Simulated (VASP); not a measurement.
# Ag2O (Pn-3m) in VASP: notebook

Ag2O is run at these levels: BLYP+D3(BJ); tasks: single point, relaxation of cell and atoms.

All numbers are computed with VASP 6.6.1; they aren't measurements. Logs are shortened: lines on timing, memory, paths and dates and some standing lists are left out, and cuts for length are marked.

**1. The cell of the first run**

The structure is cubic, space group Pn-3m (No. 224). The conventional cell has a = 4.774 Å, b = 4.774 Å, c = 4.774 Å, α = 90.00°, β = 90.00°, γ = 90.00°. Ag (site symmetry -3m) has 2 O at 2.07 Å within 2.7 Å. Within 2.7 Å of O (site symmetry -43m) lie 4 Ag at 2.07 Å.

**2. Single point, BLYP+D3(BJ)**

Input file INCAR:

```
SYSTEM = Ag2O
  PREC = Accurate
  ENCUT = 520
  EDIFF = 1E-6
  ISMEAR = 0
  SIGMA = 0.1
  LREAL = .False.
  LASPH = .True.
  NELM = 100
  ALGO = Normal
  ISIF = 2
  LWAVE = .False.
  LCHARG = .False.
  GGA = B5
  ALDAX = 1.0
  AGGAX = 1.0
  AGGAC = 1.0
  ALDAC = 0.0
  IVDW = 12
  VDW_S6 = 1.0
  VDW_S8 = 2.6996
  VDW_A1 = 0.4298
  VDW_A2 = 4.2359
  NBANDS = 37
```

Input file KPOINTS:

```
Automatic mesh
0
Gamma
  6 6 6
  0 0 0
```

Input file POSCAR:

```
Ag2O
1.0
    4.7739198548      0.0000000000      0.0000000000
    0.0000000000      4.7739198548      0.0000000000
    0.0000000000      0.0000000000      4.7739198548
Ag O
4 2
Direct
    0.7500000000      0.7500000000      0.7500000000
    0.7500000000      0.2500000000      0.2500000000
    0.2500000000      0.2500000000      0.7500000000
    0.2500000000      0.7500000000      0.2500000000
    0.0000000000      0.0000000000      0.0000000000
    0.5000000000      0.5000000000      0.5000000000
```

Potentials or basis: VASP PAW PBE potentials, release 64 (Ag, O).

Run with:

```console
$ cat potpaw_PBE.64/Ag/POTCAR potpaw_PBE.64/O/POTCAR > POTCAR
$ mpirun -np 1 vasp_std > vasp.out
```

OUTCAR:

```text
SYSTEM = Ag2O
   PREC = Accurate
   ENCUT = 520
   EDIFF = 1E-6
   ISMEAR = 0
   LREAL = .False.
   LASPH = .True.
   NELM = 100
   ISIF = 2
   GGA = B5
   IVDW = 12
 IVDW          = 12

 ion  position               nearest neighbor table
   1  0.750  0.750  0.750-   5 2.07   6 2.07   4 3.38   2 3.38   3 3.38   2 3.38   4 3.38   2 3.38
                             3 3.38   2 3.38   3 3.38   4 3.38   4 3.38   3 3.38
   2  0.750  0.250  0.250-   5 2.07   6 2.07   4 3.38   1 3.38   3 3.38   1 3.38   3 3.38   1 3.38
                             4 3.38   1 3.38   3 3.38   4 3.38   3 3.38   4 3.38
   3  0.250  0.250  0.750-   5 2.07   6 2.07   4 3.38   1 3.38   2 3.38   2 3.38   4 3.38   1 3.38
                             4 3.38   4 3.38   1 3.38   2 3.38   2 3.38   1 3.38
   4  0.250  0.750  0.250-   5 2.07   6 2.07   3 3.38   1 3.38   2 3.38   1 3.38   3 3.38   2 3.38
                             3 3.38   3 3.38   1 3.38   2 3.38   1 3.38   2 3.38
   5  0.000  0.000  0.000-   1 2.07   2 2.07   3 2.07   4 2.07
   6  0.500  0.500  0.500-   1 2.07   2 2.07   3 2.07   4 2.07

  LATTYP: Found a simple cubic cell.
 ALAT       =     4.7739198548

  Lattice vectors:

 A1 = (   4.7739198548,   0.0000000000,   0.0000000000)
 A2 = (   0.0000000000,   4.7739198548,   0.0000000000)
 A3 = (   0.0000000000,   0.0000000000,   4.7739198548)

Analysis of symmetry for initial positions (statically):
=====================================================================
 Subroutine PRICEL returns:
 Original cell was already a primitive cell.

 Routine SETGRP: Setting up the symmetry group for a
 simple cubic supercell.

 Subroutine GETGRP returns: Found 48 space group operations
 (whereof 24 operations were pure point group operations)
 out of a pool of 48 trial point group operations.

The static configuration has the point symmetry T_d .
 The point group associated with its full space group is O_h .

Analysis of symmetry for dynamics (positions and initial velocities):
=====================================================================
 Subroutine PRICEL returns:
 Original cell was already a primitive cell.

 Routine SETGRP: Setting up the symmetry group for a
 simple cubic supercell.

 Subroutine GETGRP returns: Found 48 space group operations
 (whereof 24 operations were pure point group operations)
 out of a pool of 48 trial point group operations.

The dynamic configuration has the point symmetry T_d .
 The point group associated with its full space group is O_h .

 Subroutine INISYM returns: Found 48 space group operations
 (whereof 24 operations are pure point group operations),
 and found     1 'primitive' translations

----------------------------------------------------------------------------------------

                                     Primitive cell

  volume of cell :     108.7991

  direct lattice vectors                    reciprocal lattice vectors
     4.773919855  0.000000000  0.000000000     0.209471468  0.000000000  0.000000000
     0.000000000  4.773919855  0.000000000     0.000000000  0.209471468  0.000000000
     0.000000000  0.000000000  4.773919855     0.000000000  0.000000000  0.209471468

  length of vectors
     4.773919855  4.773919855  4.773919855     0.209471468  0.209471468  0.209471468

  position of ions in fractional coordinates (direct lattice)
     0.750000000  0.750000000  0.750000000
     0.750000000  0.250000000  0.250000000
     0.250000000  0.250000000  0.750000000
     0.250000000  0.750000000  0.250000000
     0.000000000  0.000000000  0.000000000
     0.500000000  0.500000000  0.500000000

  ion indices of the primitive-cell ions
   primitive index   ion index
                 1           1
                 2           2
                 3           3
                 4           4
                 5           5
                 6           6

----------------------------------------------------------------------------------------

 KPOINTS: Automatic mesh

Automatic generation of k-mesh.
 Grid dimensions read from file:
 generate k-points for:    6    6    6

 Generating k-lattice:

  Cartesian coordinates                     Fractional coordinates (reciprocal lattice)
     0.034911911  0.000000000  0.000000000     0.166666667  0.000000000  0.000000000
     0.000000000  0.034911911  0.000000000     0.000000000  0.166666667  0.000000000
     0.000000000  0.000000000  0.034911911     0.000000000  0.000000000  0.166666667

  Length of vectors
     0.034911911  0.034911911  0.034911911

  Shift w.r.t. Gamma in fractional coordinates (k-lattice)
     0.000000000  0.000000000  0.000000000

 Subroutine IBZKPT returns following result:
 ===========================================

 Found     20 irreducible k-points:

 Following reciprocal coordinates:
            Coordinates               Weight
  0.000000  0.000000  0.000000      1.000000
  0.166667  0.000000  0.000000      6.000000
  0.333333  0.000000  0.000000      6.000000
  0.500000  0.000000  0.000000      3.000000
  0.166667  0.166667  0.000000     12.000000
  0.333333  0.166667  0.000000     24.000000
[... 12 lines left out ...]
  0.500000  0.500000  0.333333      6.000000
  0.500000  0.500000  0.500000      1.000000
   k-points           NKPTS =     20   k-points in BZ     NKDIM =     20   number of bands    NBANDS=     37
   number of dos      NEDOS =    301   number of ions     NIONS =      6
   total plane-waves  NPLWV =  46656
   dimension x,y,z NGX =    36 NGY =   36 NGZ =   36
   dimension x,y,z NGXF=    72 NGYF=   72 NGZF=   72
   ions per type =               4   2
   NGX,Y,Z   is equivalent  to a cutoff of  12.54, 12.54, 12.54 a.u.
   NGXF,Y,Z  is equivalent  to a cutoff of  25.07, 25.07, 25.07 a.u.
 SYSTEM =  Ag2O
   PREC   = accura    normal or accurate (medium, high low for compatibility)
   ISTART =      0    job   : 0-new  1-cont  2-samecut
   ICHARG =      2    charge: 1-file 2-atom 10-const
   ISPIN  =      1    spin polarized calculation?
   LNONCOLLINEAR =      F non collinear calculations
   LSORBIT =      F    spin-orbit coupling
   LASPH  =      T    aspherical Exc in radial PAW
   ENCUT  =  520.0 eV  38.22 Ry    6.18 a.u.   8.88  8.88  8.88*2*pi/ulx,y,z
   NELM   =    100;   NELMIN=  2; NELMDL= -5     # of ELM steps
   EDIFF  = 0.1E-05   stopping-criterion for ELM
   LREAL  =      F    real-space projection
   EDIFFG = 0.1E-04   stopping-criterion for IOM
   NSW    =      0    number of steps for IOM
   IBRION =     -1    ionic relax: 0-MD 1-quasi-New 2-CG
   NFREE  =      0    steps in history (QN), initial steepest desc. (CG)
   ISIF   =      2    stress and relaxation
   ISYM   =      2    0-nonsym 1-usesym 2-fastsym
   POTIM  = 0.5000    time-step for ionic-motion
   TEBEG  =    0.0;   TEEND  =   0.0 temperature during run
   PSTRESS=    0.0 pullay stress
   NELECT =      56.0000    total number of electrons
   NUPDOWN=      -1.0000    fix difference up-down
   EMIN   =  10.00;   EMAX   =-10.00  energy-range for DOS
   EFERMI =   0.00;   METHOD = LEGACY
   ISMEAR =     0;   SIGMA  =   0.10  broadening in eV -4-tet -1-fermi 0-gaus
   EFERMI_NEDOS =   21; number of points for ismear=-14 and -15
   IALGO  =     38    algorithm
   IMIX   =      4    mixing-type and parameters
     AMIX     =   0.40;   BMIX     =  1.00
     AMIX_MAG =   1.60;   BMIX_MAG =  1.00
  volume/ion in A,a.u.               =      18.13       122.37
  Fermi-wavevector in a.u.,A,eV,Ry     =   1.311986  2.479293 23.419791  1.721306
  Thomas-Fermi vector in A             =   2.442409
   LORBIT       =      0    0 simple, 1 ext, 2 COOP (PROOUT), +10 PAW based schemes
   GGA     = B5    functional components
   LHFCALC =     F    Hartree Fock is set to
   AEXX    =    0.0000 exact exchange contribution
   IVDW    =    12    specifies the selected vdW correction
   LEPSILON=     F    determine dielectric tensor
   LRPA    =     F    only Hartree local field effects (RPA)
 non-spin polarized calculation
 Gauss-broadening in eV      SIGMA  =   0.10
  energy-cutoff  :      520.00
  volume of cell :      108.80
 maximum number of plane-waves:      3016
 NGX is ok and might be reduce to    36
   NGX = 17   NGY = 17   NGZ = 17

 number of electron      55.9999981 magnetization

 Free energy of the ion-electron system (eV)
  ---------------------------------------------------
  ext. energy  EPLUGINS =         0.00000000
  ---------------------------------------------------
  free energy    TOTEN  =       -19.27324318 eV

  energy without entropy =      -19.27241947  energy(sigma->0) =      -19.27283133

 E-fermi :   4.6922     XC(G=0):  -9.8577

 val. band max:        4.6054949379   @ k =   0.0000   0.0000   0.0000
 cond. band min:       4.7029837008   @ k =   0.0000   0.0000   0.0000
 fundamental gap:      0.0974887629
 Fermi energy:         4.6922194185

 k-point     1 :       0.0000    0.0000    0.0000
  band No.  band energies     occupation
      1     -13.8650      2.00000
      2     -13.2381      2.00000
      3      -1.8909      2.00000
      4      -1.8909      2.00000
      5      -1.8909      2.00000
      6       0.2380      2.00000
[... 29 lines left out ...]
     36      13.2756      0.00000
     37      13.2756      0.00000

 k-point     2 :       0.1667    0.0000    0.0000
  band No.  band energies     occupation
      1     -13.8249      2.00000
      2     -13.2822      2.00000
      3      -1.8022      2.00000
      4      -1.8022      2.00000
      5      -1.7660      2.00000
      6       0.3189      2.00000
[... 29 lines left out ...]
     36      13.0200      0.00000
     37      13.0200      0.00000

 k-point     3 :       0.3333    0.0000    0.0000
  band No.  band energies     occupation
      1     -13.7142      2.00000
      2     -13.4012      2.00000
      3      -1.5688      2.00000
      4      -1.5688      2.00000
      5      -1.4078      2.00000
      6      -0.2232      2.00000
[... 29 lines left out ...]
     36      12.6080      0.00000
     37      12.6080      0.00000

 k-point     4 :       0.5000    0.0000    0.0000
  band No.  band energies     occupation
      1     -13.5597      2.00000
      2     -13.5597      2.00000
      3      -1.3853      2.00000
      4      -1.3853      2.00000
      5      -0.8647      2.00000
      6      -0.8647      2.00000
[... 29 lines left out ...]
     36      12.4371      0.00000
     37      13.1859      0.00000
[... 523 lines left out ...]
      1     -13.7516      2.00000
      2     -13.3413      2.00000
      3      -1.6756      2.00000
      4      -1.6713      2.00000
      5      -1.5333      2.00000
      6       0.0364      2.00000
[... 29 lines left out ...]
     36      12.2741      0.00000
     37      15.6594      0.00000

 k-point    19 :       0.5000    0.5000    0.3333
  band No.  band energies     occupation
      1     -13.7805      2.00000
      2     -13.3062      2.00000
      3      -1.7158      2.00000
      4      -1.7158      2.00000
      5      -1.6394      2.00000
      6       0.2716      2.00000
[... 29 lines left out ...]
     36      11.6405      0.00000
     37      16.6850      0.00000

 k-point    20 :       0.5000    0.5000    0.5000
  band No.  band energies     occupation
      1     -13.8141      2.00000
      2     -13.2659      2.00000
      3      -1.7604      2.00000
      4      -1.7604      2.00000
      5      -1.7604      2.00000
      6       0.5582      2.00000
[... 29 lines left out ...]
     36      10.7666      0.00000
     37      17.3419      0.00000

------------------------ aborting loop because EDIFF is reached ----------------------------------------

 Edisp (eV)   -4.18585

 E8    (eV) :    -3.0180

  FORCE on cell =-STRESS in cart. coord.  units (eV):
  Direction    XX          YY          ZZ          XY          YZ          ZX
  --------------------------------------------------------------------------------------
  -------------------------------------------------------------------------------------
  Total       0.06365     0.06365     0.06365     0.00000     0.00000     0.00000
  in kB       0.93731     0.93731     0.93731     0.00000     0.00000     0.00000
  external pressure =        0.94 kB  Pullay stress =        0.00 kB

 VOLUME and BASIS-vectors are now :
 -----------------------------------------------------------------------------
  energy-cutoff  :      520.00
  volume of cell :      108.80
      direct lattice vectors                 reciprocal lattice vectors
     4.773919855  0.000000000  0.000000000     0.209471468  0.000000000  0.000000000
     0.000000000  4.773919855  0.000000000     0.000000000  0.209471468  0.000000000
     0.000000000  0.000000000  4.773919855     0.000000000  0.000000000  0.209471468

 POSITION                                       TOTAL-FORCE (eV/Angst)
 -----------------------------------------------------------------------------------
      3.58044      3.58044      3.58044        -0.000000      0.000000      0.000000
      3.58044      1.19348      1.19348        -0.000000      0.000000     -0.000000
      1.19348      1.19348      3.58044         0.000000      0.000000      0.000000
      1.19348      3.58044      1.19348        -0.000000     -0.000000      0.000000
      0.00000      0.00000      0.00000        -0.000000     -0.000000     -0.000000
      2.38696      2.38696      2.38696         0.000000     -0.000000     -0.000000
 -----------------------------------------------------------------------------------
    total drift:                                0.000000     -0.000000      0.000000

  FREE ENERGIE OF THE ION-ELECTRON SYSTEM (eV)
  ---------------------------------------------------
  free  energy   TOTEN  =       -23.4590923935 eV

  energy  without entropy=      -23.4582686782  energy(sigma->0) =      -23.45868054
```

Run time: 84 s. Hardware: 1 thread of Intel Xeon 8259CL, shared host; peak memory 0.25 GiB.

What came out:

```
Free energy                : -23.4591 eV
Pressure                   : 0.1 GPa
Band gap on the k mesh     : 0.10 eV
Dispersion energy per atom : -0.698 eV
```

Caveat: semilocal functionals underestimate gaps, and a narrow one can read as zero; the PAW data sets were made with another functional, which shifts forces and pressure a little. A k mesh can miss the band edges.

**3. Relaxation of cell and atoms, BLYP+D3(BJ)**

This run uses another cell than the first one, of 17.64 Å³/atom.

Input file INCAR:

```
AGGAC = 1.0
AGGAX = 1.0
ALDAC = 0.0
ALDAX = 1.0
ALGO = Normal
EDIFF = 1E-7
EDIFFG = -0.005
ENCUT = 600
GGA = B5
IBRION = 2
ISIF = 3
ISMEAR = 0
IVDW = 12
LASPH = True
LCHARG = False
LREAL = False
LWAVE = False
NELM = 100
NSW = 80
PREC = Accurate
SIGMA = 0.1
VDW_A1 = 0.4298
VDW_A2 = 4.2359
VDW_S6 = 1.0
VDW_S8 = 2.6996
```

Input file KPOINTS:

```
k-points
0
Gamma
  6 6 6
```

Edit POSCAR of step 2 so:

```diff
@@ -2,5 +2,5 @@
 1.0
-    4.7739198548      0.0000000000      0.0000000000
-    0.0000000000      4.7739198548      0.0000000000
-    0.0000000000      0.0000000000      4.7739198548
+    4.7306100000      0.0000000000      0.0000000000
+    0.0000000000      4.7306100000      0.0000000000
+    0.0000000000      0.0000000000      4.7306100000
 Ag O
```

Potentials or basis: VASP PAW PBE potentials, release 64 (Ag, O).

Run with:

```console
$ cat potpaw_PBE.64/Ag/POTCAR potpaw_PBE.64/O/POTCAR > POTCAR
$ mpirun -np 1 vasp_std > vasp.out
```

Wall time 5.2 min (1 thread of Intel Xeon 8259CL, shared host); peak memory 0.3 GiB.

Results (log left out):

```
Free energy                           : -23.4570 eV
Relaxed volume                        : 18.15 Å³/atom
Relaxed cell                          : a = 4.776 Å, b = 4.776 Å, c = 4.776 Å, α = 90.00°, β = 90.00°, γ = 90.00°
Space group after relaxing (to 0.1 Å) : Pn-3m (No. 224)
Energy gained by relaxing             : 3.7 meV/atom
Ionic steps                           : 3
Pressure after relaxing               : 0.0 GPa
Band gap on the k mesh                : 0.10 eV
Dispersion energy per atom            : -0.697 eV
```

The path:
```
step  energy change (eV)  largest force (eV/Å)  pressure (GPa)  volume (Å³)
   1              0.0000                0.0000            2.36       105.86
   2             -0.0198                0.0000           -0.69       109.89
   3             -0.0219                0.0000           -0.02       108.91
```

Final structure:
```xyz
6
Lattice="4.7755 0.0000 0.0000 0.0000 4.7755 0.0000 0.0000 0.0000 4.7755" Properties=species:S:1:pos:R:3 pbc="T T T"
Ag    3.5816    3.5816    3.5816
Ag    3.5816    1.1939    1.1939
Ag    1.1939    1.1939    3.5816
Ag    1.1939    3.5816    1.1939
O     0.0000    0.0000    0.0000
O     2.3878    2.3878    2.3878
```

Levels at points of the mesh, in eV from the valence-band top:
| k point | band 26 | band 27 | band 28 | band 29 | band 30 | band 31 |
| --- | --- | --- | --- | --- | --- | --- |
| (0.00, 0.00, 0.00) | 0.00 | 0.00 | 0.00 | 0.10 | 2.30 | 2.30 |
| (0.50, 0.00, 0.00) | -1.51 | -0.45 | -0.45 | 2.14 | 2.14 | 4.89 |
| (0.50, 0.50, 0.00) | -1.52 | -0.78 | -0.78 | 2.25 | 2.25 | 3.80 |
| (0.50, 0.50, 0.50) | -0.66 | -0.66 | -0.66 | 2.82 | 2.82 | 2.82 |

Caveat: semilocal functionals underestimate gaps, and a narrow one can read as zero; the PAW data sets were made with another functional, which shifts forces and pressure a little. Zero-point motion and thermal expansion aren't in these numbers.
